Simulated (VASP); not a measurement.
CsCaF3:

```
CELL_PARAMETERS angstrom
4.52053 0.00000 0.00000
0.00000 4.52053 0.00000
0.00000 0.00000 4.52053
ATOMIC_POSITIONS crystal
Cs 0.00000 0.00000 0.00000
Ca 0.50000 0.50000 0.50000
F 0.50000 0.50000 0.00000
F 0.50000 0.00000 0.50000
F 0.00000 0.50000 0.50000
```

The cell comes from a database or a generator and needn't be the stable form of this composition.

Base run:

| Property | Result |
| --- | --- |
| Program | VASP 6.6.1 |
| Functional | LDA |
| Potentials or basis | VASP PAW LDA potentials, release 64 (Cs_sv, Ca_sv, F) |
| Cutoff | 520 eV |
| k mesh | 6 × 6 × 6 |
| Occupations | gaussian, width 0.02 eV |
| Spin | no spin polarisation |

Its results: band gap on the k mesh 6.81 eV, indirect (least direct gap 6.83 eV); pressure -3.9 GPa.

Problem. The run is repeated on the same cell with these changes: functional from LDA to r2SCAN; potentials or basis from VASP PAW LDA potentials, release 64 (Cs_sv, Ca_sv, F) to VASP PAW PBE potentials, release 64 (Cs_sv, Ca_sv, F). What comes out?

Solution. Band gap on the k mesh 8.01 eV, indirect (least direct gap 8.03 eV); pressure 0.2 GPa.

Caveats: spin-orbit coupling is left out, which moves the levels of the heavy elements; the PAW data sets were made with another functional, which shifts forces and pressure a little (some runs).

Wall times with 5 atoms in the input: LDA band structure, 2.3 min; r2SCAN band structure, 7.9 min. They ran on 2 MPI ranks of Intel Xeon Platinum 8375C (Ice Lake). Launch command: `mpirun -np 2 vasp_std > vasp.out`. Each time covers all that its run computed. The hosts were shared, so the times are rough.
